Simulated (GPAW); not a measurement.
**MoPt in GPAW: convergence with smearing width (eV)**

Crystal: MoPt.

```
Pt Mo
1.0
     2.82147    0.00000    0.00000
    -1.41074    2.44347    0.00000
     0.00000    0.00000    4.52709
Pt Mo
1 1
Direct
  0.33333 0.66667 0.50000
  0.66667 0.33333 0.00000
```

The cell comes from a database or a generator and needn't be the stable form of this composition.

```yaml
Program: GPAW 26.7.0
Task: convergence study
Functional: r2SCAN
Potentials_or_basis: GPAW PAW data sets (gpaw-data 1.2.1)
Cutoff: 600 eV
Basis: pw
k_mesh: 8 × 8 × 5
Occupations: marzari-vanderbilt, width 0.5 eV
Spin: no spin polarisation
```

These are the settings of the first run; the series varies smearing width (eV), with any setting tied to it.

Hardware: 1 thread of Arm Neoverse V1 (shared host).

```csv
smearing width (eV),"energy less the tightest run, at zero smearing (meV/atom)",pressure (GPa),SCF cycles,CPU time (s),peak memory (GiB)
0.5,-11.39,-5.36,11,46,0.35
0.3,-6.96,-5.29,12,48,0.35
0.2,-3.38,-5.31,12,48,0.35
0.15,-1.77,-5.34,12,48,0.35
0.1,-0.69,-5.39,12,50,0.35
0.05,-0.20,-5.46,13,51,0.35
0.025,-0.16,-5.45,13,51,0.35
0.01,0.00,-5.43,14,56,0.35
```

Against the tightest run, the energy stays within 1 meV/atom from 0.1 on; the pressure stays within 0.1 GPa from 0.15 on. Narrower smearing needs a denser k mesh, so at a fixed mesh the narrowest width isn't the most accurate. The tightest run that finished is the yardstick and may itself not be fully converged.

Caveat, for the tightest run too: this smearing can pin the Fermi level at a band edge; the PAW data sets were made with another functional, which shifts forces and pressure a little. Spin-orbit coupling is left out, which matters for the levels of Pt.
